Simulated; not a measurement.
Method: DFT PBE, scalar-relativistic, plane waves, PAW. Settings: cutoff 420 eV, Γ-centred meshes spaced at most about 0.3 Å⁻¹, and about 0.25 Å⁻¹ or finer for metals (2π included), Gaussian smearing. Collinear spin in cells that started with moments and kept them past the coarse steps, no spin elsewhere.

Temperature and zero-point effects are left out.

Compare these two cells of MnMoN2, each relaxed at this level.

A. (site moments Mn -0.6 μB)

```
CELL_PARAMETERS angstrom
-1.87220 1.87220 3.64174
1.87220 -1.87220 3.64174
1.87220 1.87220 -3.64174
ATOMIC_POSITIONS crystal
Mn 0.50000 0.50000 0.00000
Mo 0.00000 0.00000 0.00000
N 0.73582 0.73582 0.00000
N 0.26418 0.26418 0.00000
```

B. (site moments Mn 1.9; Mo -1.0 μB)

```
CELL_PARAMETERS angstrom
-2.02614 2.43423 2.67314
2.02614 -2.43423 2.67314
2.02614 2.43423 -2.67314
ATOMIC_POSITIONS crystal
Mn 0.50000 0.00000 0.50000
Mo 0.00000 0.50000 0.50000
N 0.86694 0.00000 0.86694
N 0.13306 0.00000 0.13306
```

Question: Which form is favoured at zero pressure, and by what margin per atom?

Answer: B is lower, by 18 meV/atom. A has space group I4/mmm (No. 139), 12.8 Å³/atom and no gap on its mesh; B has space group Immm (No. 71), 13.2 Å³/atom and no gap. Counting N atoms around Mn and Mo (those within 1.25 times the shortest such distance or 1.15 times the sum of covalent radii), A has Mn 2, Mo 2 and B has Mn 2, Mo 4. B holds N–N pairs (shortest 1.30 Å); in A the shortest N–N distance is 2.66 Å. Their magnetic states differ too, which can make part of the margin. The lower one is the more open, so pressure narrows the difference. Even the lower one lies +0.84 eV/atom against the reference forms of the elements (uncorrected), so neither is stable at this level. Both come from invented guesses. A third cell relaxed alike, in P6_3/mmc (a Materials Project cell), lies 1.19 eV/atom below the lower of the two.

The magnetic state reached may not be the lowest. Cells relaxed within their symmetry can be saddle points. Some candidate types were left out of the draw beforehand, so a known form may be missing.

Timing: 3 of the runs behind this (PBE cell relaxation; inputs of 4 to 8 atoms) needed 2.9 to 4.7 min of wall time each, on one thread of Intel Xeon 6975P-C (Granite Rapids). Launch command: `dft run input.yaml --threads 1 --pin off --max-ram 2560MiB --backend cpu --events-out ev --progress --plain --runs-dir out`. The hosts were shared, and the program was a development build.
